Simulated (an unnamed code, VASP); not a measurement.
## One calculation of AlCu3, two programs

```
CELL_PARAMETERS angstrom
0.00000 2.92602 2.92602
2.92602 0.00000 2.92602
2.92602 2.92602 0.00000
ATOMIC_POSITIONS crystal
Cu 0.75000 0.75000 0.75000
Cu 0.25000 0.25000 0.25000
Cu 0.50000 0.50000 0.50000
Al 0.00000 0.00000 0.00000
```

Change from the starting cell: volume scaled by 1.04.

Alike in both runs: task single point; functional PBE; k mesh 8 × 8 × 8; occupations fermi-dirac, width 0.05 eV; no spin polarisation.

|  | VASP | unnamed code |
| --- | --- | --- |
| version | VASP 6.6.1 | unnamed code |
| potentials or method | VASP PAW PBE potentials, release 64 (Cu, Al) | unnamed-code PAW |
| plane-wave cutoff (eV) | 520 | 420 |
| valence electrons in the cell | 36 | 60 |

|  | VASP | unnamed code | unnamed code less VASP |
| --- | --- | --- | --- |
| gap on the k mesh at the Fermi level (eV) | none | none | - |
| pressure (GPa) | 0.5 | 0.1 | -0.42 |

A gap of «none» marks a metal or a gap that the smearing closes. The two sets of potentials don't hold the same shells in valence.

How long it took:

- unnamed code: 1.1 s of wall time on 2 threads of an Arm Neoverse V2, started by `dft run input.yaml --threads 2 --pin off --max-ram 5120MiB --backend cpu --events-out ev --progress --plain --runs-dir out`.

Each run was timed once on a host shared with other jobs, which can slow it. A time includes anything else that the run computed. The unnamed code was a development build. These times show the scale of the cost.
